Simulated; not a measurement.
The elements of this relaxed crystal are hidden behind letters.

```
lattice vectors (Å)
   1.9882    1.1479    6.4981
  -1.9882    1.1479    6.4981
   0.0000   -2.2957    6.4981
fractional positions
X 0.0025 0.0025 0.0025
X 0.4974 0.4974 0.4974
Z 0.3750 0.3750 0.3750
Q 0.8751 0.8751 0.8751
```

Computed with DFT PBE, scalar-relativistic, plane waves, PAW. Cutoff 420 eV, Γ-centred 12×12×12 mesh (4-atom cell), Gaussian smearing of 0.02 eV, no spin polarisation.

```
Space group                                 : R3m (No. 160)
Conventional cell                           : a = 3.976 Å, c = 19.494 Å
Volume per atom                             : 22.24 Å³
Density                                     : 4.58 g/cm³
Energy over the elements                    : −0.382 eV/atom
Gap on the 12×12×12 mesh of the 4-atom cell : 0.73 eV
```

Energies are uncorrected and count from the elements' standard states at the same level.

Task: X is a p-block element of period 4, Z is a p-block element of period 3 and Q is a p-block element of period 4. Which elements are they?

Result: X = Ga, Z = P, Q = As, so the formula is Ga2AsP. Density times volume gives a mean mass of 4.58 × 22.24/1.6605 = 61.3 u per atom, and this set has 61.3 u. Ga on its first site has 3 P at 2.42 Å and 1 As at 2.48 Å; P is surrounded by 4 Ga at 2.39–2.42 Å; around As lie 4 Ga at 2.45–2.48 Å; 1 more site not described. Other sets within the hints have nearly the same mass, so mass alone doesn't settle it; this one was computed.

Kohn–Sham gaps at this level usually fall short of measured ones. Symmetry constrained the relaxation, so the result can be a saddle point.

Wall time of the runs with 4 atoms in the input, where recorded: PBE single point, 7.2 s; PBE cell relaxation, 3.5 min. They ran on one thread of Intel Xeon Platinum 8259CL (Skylake/Cascade Lake). Launch command: `dft run input.yaml --threads 1 --pin off --max-ram 2560MiB --backend cpu --events-out ev --progress --plain --runs-dir out`. The times give a sense of scale, and aren't a controlled comparison. The hosts were shared, and the program was a development build.
